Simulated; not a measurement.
**CdGa2Se4: further runs on the relaxed cell**

The task here is to estimate one member of a computed series from the others.

Program: an electronic-structure code. Level of theory: DFT PBE, scalar-relativistic, plane waves, PAW. These are calculated values, not measurements.

2 further runs of the same task are left out: 2 set aside as unsound or not needed.

### The system as given

The structure is tetragonal, space group I-4 (No. 82). Conventional cell: a = 5.868 Å, b = 5.868 Å, c = 10.979 Å, α = 90.00°, β = 90.00°, γ = 90.00°. Around Cd (site symmetry -4) lie 4 Se at 2.68 Å. Ga (site symmetry -4) is surrounded by 4 Se at 2.46 Å. Se (site symmetry 1) is surrounded by 2 Ga at 2.46 Å and 1 Cd at 2.68 Å.

As a file:

```cif
data_structure
_symmetry_space_group_name_H-M 'P 1'
_symmetry_Int_Tables_number 1
_cell_length_a 6.8812
_cell_length_b 6.8812
_cell_length_c 6.8812
_cell_angle_alpha 129.527
_cell_angle_beta 129.527
_cell_angle_gamma 74.163
_cell_volume 189.01
loop_
_atom_site_label
_atom_site_type_symbol
_atom_site_fract_x
_atom_site_fract_y
_atom_site_fract_z
_atom_site_occupancy
Cd1 Cd 0.00000 0.00000 0.00000 1
Ga1 Ga 0.75000 0.25000 0.50000 1
Ga2 Ga 0.50000 0.50000 0.00000 1
Se1 Se 0.39946 0.41035 0.53413 1
Se2 Se 0.58965 0.12378 0.98911 1
Se3 Se 0.87622 0.86533 0.46587 1
Se4 Se 0.13467 0.60054 0.01089 1
```

This cell was relaxed beforehand with the same method: volume 27.00 Å³/atom, gap on the mesh 1.34 eV.

Set-up of the first run:

input.yaml

```yaml
crystal:
  lattice:
    - [-2.9041833258, 2.9041833258, 5.4342236796]
    - [2.9041833258, -2.9041833258, 5.4342236796]
    - [2.9041833258, 2.9041833258, -5.4342236796]
  atoms:
    - { symbol: Cd, position: [0.0, 0.0, 0.0] }
    - { symbol: Ga, position: [0.75, 0.25, 0.5] }
    - { symbol: Ga, position: [0.5, 0.5, 0.0] }
    - { symbol: Se, position: [0.3994593651, 0.4103513832, 0.5341284915] }
    - { symbol: Se, position: [0.5896486168, 0.1237771082, -0.0108920181] }
    - { symbol: Se, position: [0.8762228918, 0.8653308736, 0.4658715085] }
    - { symbol: Se, position: [0.1346691264, 0.6005406349, 1.0108920181] }
basis:
  ecutwfc: 420
kpoints:
  mp_grid: { grid: [8, 8, 8] }
hamiltonian:
  xc: pbe
scf:
  occupations: { method: gaussian, width: 0.02 }
output:
  forces: true
  stress: true
  eigenvalues: true
relax:
  adjacent_minimum: "off"
  f_tol: 0.01
  max_steps: 30
  cell: { stress_tol: 0.1, fix: [volume] }
```

Started as:

```console
$ dft run input.yaml --threads 4 --pin off --max-ram 10240MiB --backend cpu --events-out ev --progress --plain --runs-dir out
```

Among the steps run: Point at V/V0 = 0.97; The cell scaled to 1.03 of its volume; Volume × 0.94; Point at V/V0 = 1.06; Point at V/V0 = 0.91; The cell scaled to 1.10 of its volume; The cell scaled to 0.88 of its volume.

One table of the session follows, with a row left open; its other results are not shown here.

```
volume (Å³/atom)  energy above the lowest point (meV/atom)  pressure (GPa)  gap on the mesh (eV)
          23.761                                      48.7            5.47                  1.48
          24.571                                      25.7            3.72                  1.46
          25.381                                         ?               ?                     ?
          26.191                                       2.5            1.03                  1.39
          27.001                                       0.0           -0.01                  1.34
          27.811                                       2.3           -0.88                  1.29
          28.621                                       8.7           -1.63                  1.23
          29.701                                      22.7           -2.48                  1.12
```

**Question.** Estimate the row for volume (Å³/atom) = 25.381.

Worked estimate for «energy above the lowest point (meV/atom)». A straight line through the neighbours (24.571, 25.7) and (26.191, 2.5) gives 25.7 + (2.5 − 25.7) × (25.381 − 24.571) / (26.191 − 24.571) = 14.1; a parabola fitted to 4 rows on both sides gives 10.7.

As computed: energy above the lowest point (meV/atom): 10.7; pressure (GPa): 2.26; gap on the mesh (eV): 1.43. In «energy above the lowest point (meV/atom)» the line misses by +3.4 and the parabola by 0.0.

Wall times with 7 atoms in the input, where recorded: PBE fixed-volume relaxation (7 runs), 77 s to 1.8 min each; PBE cell relaxation, 1.7 min. They ran on 4 threads of Intel Xeon Platinum 8259CL (Skylake/Cascade Lake). This isn't a like-for-like benchmark. The hosts were shared with other jobs. The program was a development build.
